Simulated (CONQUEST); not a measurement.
# SnS2 (Berndtite-2T) under changes of volume

One of the cells (22.432 Å³/atom); the others are scaled copies at fixed shape and fractional positions:

```
CELL_PARAMETERS angstrom
3.63900 0.00000 0.00000
0.00000 5.86800 0.00000
0.00000 0.00000 6.30293
ATOMIC_POSITIONS crystal
Sn 0.00000 0.00000 0.00000
Sn 0.50000 0.00000 0.50000
S 0.00000 0.75000 0.33333
S 0.50000 0.75000 0.83333
S 0.00000 0.25000 0.66667
S 0.50000 0.25000 0.16667
```

```yaml
Program: CONQUEST 1.3
Functional: PBE
Potentials_or_basis: PseudoDojo NC PBE, DZP, grid of 36 × 60 × 60 points
k_mesh: 7 × 5 × 4
Occupations: fermi-dirac, width 0.05 eV
Spin: no spin polarisation
```

| volume (Å³/atom) | energy over the lowest point (meV/atom) | pressure (GPa) | gap on the mesh (eV) | largest force (eV/Å) |
| --- | --- | --- | --- | --- |
| 21.086 | 101.09 | 12.5 | 1.48 | 1.158 |
| 21.535 | 69.59 | 10.0 | 1.44 | 0.908 |
| 21.983 | 44.81 | 7.7 | 1.40 | 0.669 |
| 22.432 | 26.29 | 5.6 | 1.35 | 0.451 |
| 22.880 | 13.06 | 3.9 | 1.30 | 0.265 |
| 23.329 | ? | ? | ? | ? |
| 23.778 | 0.00 | 0.8 | 1.22 | 0.100 |

**Question.** What does the run at 23.329 Å³/atom give?

**Answer.** Energy over the lowest point 4.33 meV/atom; pressure 2.4 GPa; gap on the mesh 1.26 eV; largest force 0.080 eV/Å.

Worked out: A Birch-Murnaghan fit of order 3 (a polynomial in V^(-2/3)) to the other rows has its minimum at 24.11 Å³/atom, just outside them, with B0 = V·E''(V) = 63 GPa and B' = 6.1 at fixed shape and positions, which overstates the stiffness. It gives 4.46 meV/atom at 23.329 Å³/atom, against the run's 4.33, and -dE/dV = 2.3 GPa, against 2.4. A straight line through the other rows of the gap, of slope -2.2 eV per unit of ln V, gives 1.26 eV, against the run's 1.26.

Energies are extrapolated to zero smearing.

Caveats: spin-orbit coupling is left out, which moves the levels of the heavy elements; an odd mesh through Γ misses points on the zone boundary, where band edges often lie; this functional lacks dispersion, which binds the layers, so the pressure and a relaxed spacing across them are unreliable; the basis of atomic orbitals isn't converged, which shifts pressures, moduli and gaps; forces of over 1 eV/Å show positions far from the minimum, so gaps and moduli don't describe the material at rest (some runs).

Time and hardware: 7 timed runs behind this (PBE equation of state) took 72 to 76 s of wall time each (median 75 s), on one thread of Intel Xeon Platinum 8259CL (Skylake/Cascade Lake). Launch command: `Conquest`. The hosts were shared with other jobs.
